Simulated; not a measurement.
GaP:

```
Ga P
1.0
     3.84172    0.00000    0.00000
    -1.92086    3.32703    0.00000
     0.00000    0.00000    6.33293
Ga P
2 2
Direct
  0.33333 0.66667 0.00005
  0.66667 0.33333 0.50005
  0.33333 0.66667 0.37395
  0.66667 0.33333 0.87395
```

Measurements of this composition are mostly on another form, of space group No. 216.

| Property | Result |
| --- | --- |
| Program | unnamed code |
| Task | relaxation of cell and atoms |
| Functional | revPBE |
| Potentials or basis | built-in PAW |
| Cutoff | 420 eV (not typed: the program's choice for these potentials) |
| k mesh | 8 × 8 × 4 |
| Occupations | fermi-dirac, width 0.05 eV |
| Spin | no spin polarisation |

At the start: volume 20.24 Å³/atom.

Task: Where does the relaxation end?

Result: It ends after 5 steps and the volume is 21.27 Å³/atom (+5.1 %); space group P6_3mc (No. 186, to 0.05 Å).

The path:
| step | energy change (eV) | largest force (eV/Å) | volume (Å³) |
| --- | --- | --- | --- |
| 1 | 0.0000 | 0.0045 | 80.94 |
| 2 | -0.0444 | 0.0024 | 83.78 |
| 3 | -0.0487 | 0.0001 | 84.97 |
| 4 | -0.0487 | 0.0001 | 85.07 |
| 5 | -0.0498 | 0.0001 | 85.07 |

Final structure:
```
CELL_PARAMETERS angstrom
3.90757 0.00000 0.00000
-1.95379 3.38406 0.00000
0.00000 0.00000 6.43360
ATOMIC_POSITIONS crystal
Ga 0.33333 0.66667 0.99988
Ga 0.66667 0.33333 0.49988
P 0.33333 0.66667 0.37412
P 0.66667 0.33333 0.87412
```

Caveat: the plane-wave basis is chosen anew once the cell has moved, so the energies of steps on either side of that aren't comparable; the PAW data sets come from PBE, with cores solved anew for the run's functional, which leaves a small shift of forces and pressure.

The revPBE cell relaxation behind this (4 atoms in its input) took 24 s (wall time) on 2 threads of AMD EPYC (Zen 3), with a peak memory of 0.4 GiB. The command was `dft run input.yaml --threads 2 --pin off --max-ram 5632MiB --backend cpu --events-out ev --progress --plain --runs-dir out`. The host was shared with other jobs. The program was a development build.
